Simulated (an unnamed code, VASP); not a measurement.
## BeH2O2 (Behoite (deuterated)) in VASP and in the unnamed code

```
Be H O
1.0
     4.52600    0.00000    0.00000
     0.00000    4.63180    0.00000
     0.00000    0.00000    7.01920
Be H O
4 8 8
Direct
  0.03270 0.70560 0.62700
  0.46730 0.29440 0.12700
  0.53270 0.79440 0.37300
  0.96730 0.20560 0.87300
  0.27340 0.09490 0.56430
  0.22660 0.90510 0.06430
  0.77340 0.40510 0.43570
  0.72660 0.59490 0.93570
  0.35280 0.43030 0.78050
  0.14720 0.56970 0.28050
  0.85280 0.06970 0.21950
  0.64720 0.93030 0.71950
  0.18940 0.10630 0.04540
  0.31060 0.89370 0.54540
  0.68940 0.39370 0.95460
  0.81060 0.60630 0.45460
  0.15220 0.41450 0.72860
  0.34780 0.58550 0.22860
  0.65220 0.08550 0.27140
  0.84780 0.91450 0.77140
```

Alike in both runs: task electric field gradients; functional PBE; k mesh 5 × 5 × 3; occupations fermi-dirac, width 0.02 eV; no spin polarisation.

|  | VASP | unnamed code |
| --- | --- | --- |
| version | VASP 6.6.1 | unnamed code |
| potentials or method | VASP PAW PBE potentials, release 64 (Be, H, O) | plane-wave PAW, scalar-relativistic |
| plane-wave cutoff (eV) | 520 | 420 |
| valence electrons in the cell | 64 | 64 |

The unnamed code gave:

- gap on the k mesh at the Fermi level (eV): 5.53
- pressure (GPa): 4.4
- largest component of the traceless stress (GPa): 2.96
- rms of the force components (eV/Å): 0.417
- Vzz of the field gradient on the site that differs most (V/Å²): 106.0

**Question.** What did VASP give for the same quantities?

**Answer.** gap on the k mesh at the Fermi level (eV): 5.51; pressure (GPa): 4.6; largest component of the traceless stress (GPa): 3.22; rms of the force components (eV/Å): 0.458; Vzz of the field gradient on the site that differs most (V/Å²): 104.1.

Atom by atom the forces differ by 0.055 eV/Å (rms over components).

Caveats: an odd mesh through Γ misses points on the zone boundary, where band edges often lie; forces of over 1 eV/Å show positions far from the minimum, so gaps and moduli don't describe the material at rest. As with any semilocal functional, this PBE gap is likely too small.

Run times:

- unnamed code: 23 s of wall time on 1 thread of an Arm Neoverse V1, started by `dft run input.yaml --threads 1 --pin off --max-ram 2560MiB --backend cpu --events-out ev --progress --plain --runs-dir out`.

Each time is that of a single run on a shared host, so it is rough. A time includes anything else that the run computed. The unnamed code was a development build.
